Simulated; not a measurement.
(001) slab cut from the bulk of AlAgS2, P3m1 (No. 156); the slab's formula is AlAgS2:

```
CELL_PARAMETERS angstrom
3.51711 0.00000 0.00000
-1.75856 3.04591 0.00000
0.00000 0.00000 26.28056
ATOMIC_POSITIONS crystal
Ag 0.33333 0.66667 0.28538
S 0.66667 0.33333 0.35353
Al 0.00000 0.00000 0.40668
S 0.33333 0.66667 0.45387
Ag 0.33333 0.66667 0.54613
S 0.66667 0.33333 0.61428
Al 0.00000 0.00000 0.66743
S 0.33333 0.66667 0.71462
```

All numbers below come from DFT r2SCAN, scalar-relativistic, plane waves, PAW. Settings: cutoff 500 eV, Γ-centred mesh 9×9×1 on the computed 8-atom cell, Gaussian smearing of 0.05 eV; no spin polarisation. The cell repeats along c with a dipole correction in the vacuum.

Question: What forces act on the atoms?

Answer:
```json
{"atom": "Ag1", "Fx (eV/Å)": "0.000", "Fy (eV/Å)": "0.000", "Fz (eV/Å)": "0.102"}
{"atom": "S2", "Fx (eV/Å)": "0.000", "Fy (eV/Å)": "0.000", "Fz (eV/Å)": "-0.272"}
{"atom": "Al3", "Fx (eV/Å)": "0.000", "Fy (eV/Å)": "0.000", "Fz (eV/Å)": "0.355"}
{"atom": "S4", "Fx (eV/Å)": "0.000", "Fy (eV/Å)": "0.000", "Fz (eV/Å)": "-0.305"}
{"atom": "Ag5", "Fx (eV/Å)": "0.000", "Fy (eV/Å)": "0.000", "Fz (eV/Å)": "0.315"}
{"atom": "S6", "Fx (eV/Å)": "0.000", "Fy (eV/Å)": "0.000", "Fz (eV/Å)": "-0.876"}
{"atom": "Al7", "Fx (eV/Å)": "0.000", "Fy (eV/Å)": "0.000", "Fz (eV/Å)": "0.633"}
{"atom": "S8", "Fx (eV/Å)": "0.000", "Fy (eV/Å)": "0.000", "Fz (eV/Å)": "0.048"}
```

Wall times: r2SCAN single point (8 atoms), 42 s; r2SCAN cell relaxation (4 atoms), 81 s. They ran on one thread (processor not recorded). Each time covers all that its run computed. The program was a development build.
